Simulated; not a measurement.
Set up this calculation, as the native input.

```yaml
Task: relaxation of cell and atoms
Functional: BLYP
Dispersion: D3(BJ)
Potentials_or_basis: built-in PAW
Cutoff: "420 eV (not typed: the program's choice for these potentials)"
k_mesh: 9 × 9 × 7
Occupations: fermi-dirac, width 0.05 eV
Spin: no spin polarisation
```

The system is NbRh.

```xyz
2
Lattice="2.8420 0.0000 0.0000 0.0000 2.8420 0.0000 0.0000 0.0000 3.8090" Properties=species:S:1:pos:R:3 pbc="T T T"
Rh    1.4210    1.4210    1.9045
Nb    0.0000    0.0000    0.0000
```

One way to write it, as run:

input.yaml

```yaml
crystal:
  lattice:
    - [2.842, 0.0, 0.0]
    - [0.0, 2.842, 0.0]
    - [0.0, 0.0, 3.809]
  atoms:
    - { symbol: Rh, position: [0.5, 0.5, 0.5] }
    - { symbol: Nb, position: [0.0, 0.0, 0.0] }
hamiltonian:
  xc: blyp
  pseudopotentials: { kind: paw }
  dispersion: d3bj
kpoints:
  mp_grid: { grid: [9, 9, 7] }
scf:
  occupations: { method: fermi_dirac, width: 0.05 }
output:
  forces: true
  stress: true
  eigenvalues: true
relax:
  f_tol: 0.01
  max_steps: 40
  cell: { stress_tol: 0.05 }
```

Potentials or basis: built-in PAW.

Launch:

```console
$ dft run input.yaml --threads 2 --pin off --max-ram 5632MiB --backend cpu --events-out ev --progress --plain --runs-dir out
```

Results of the run:

```json
{
  "Relaxed volume": "15.29 Å³/atom",
  "Relaxed cell": "a = 2.816 Å, b = 2.816 Å, c = 3.854 Å, α = 90.00°, β = 90.00°, γ = 90.00°",
  "Space group after relaxing (to 0.05 Å)": "P4/mmm (No. 123)",
  "Energy gained by relaxing": "3.5 meV/atom",
  "Ionic steps": "5",
  "Pressure after relaxing": "0.0 GPa",
  "Band gap on the k mesh": "none (metal or under the smearing width)"
}
```

Caveat: the plane-wave basis is chosen anew once the cell has moved, so the energies of steps on either side of that aren't comparable; pairwise dispersion overbinds metals, which lowers pressure and volume; the PAW data sets come from PBE, with cores solved anew for the run's functional, which leaves a small shift of forces and pressure.

Wall time 6.4 s on 2 threads of Arm Neoverse V2, on a shared host, peak memory 0.33 GiB.
